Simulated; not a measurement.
## What DFT gives for PbClF

```yaml
crystal:
  lattice:
    - [4.15107, 0.00000, 0.00000]
    - [0.00000, 4.15107, 0.00000]
    - [0.00000, 0.00000, 7.30935]
  atoms:
    - { symbol: Pb, position: [0.00000, 0.50000, 0.20000] }
    - { symbol: Pb, position: [0.50000, 0.00000, 0.80000] }
    - { symbol: F, position: [0.00000, 0.00000, 0.00000] }
    - { symbol: F, position: [0.50000, 0.50000, 0.00000] }
    - { symbol: Cl, position: [0.00000, 0.50000, 0.65000] }
    - { symbol: Cl, position: [0.50000, 0.00000, 0.35000] }
```

Level: PBE, no spin polarisation; 420 eV; 6×6×4 Γ-centred mesh; gaussian occupations (width 0.1615 eV); the program, fixed geometry.

Problem. Which orbitals make up the band edges?

Solution. Within 0.7 eV of the edges, the states project mainly on Cl p (76 %) and Pb s (13 %) below the gap and on Pb p (81 %) above it.

Problem. Give the Bader charges.

Solution. Bader charges in e: Pb +1.46, Cl -0.69, F -0.77. In the mean Pb gives up most and F takes most.

Problem. Is the cell too large or too small?

Solution. The pressure is 0.9 GPa (compression positive), so with the atoms held at these fractions the cell would first expand.

Problem. Is there a gap, and of what kind?

Solution. The gap is 3.36 eV, direct at the points sampled. A semilocal functional usually gives too small a gap.

Origin: a database entry at a rescaled volume. Caveats: no spin-orbit coupling, which can shift this gap by tenths of an eV; wide smearing.

Cost: the run behind this (6 atoms in its input) took 30 s of wall time on one thread (processor not recorded). The program was a development build.
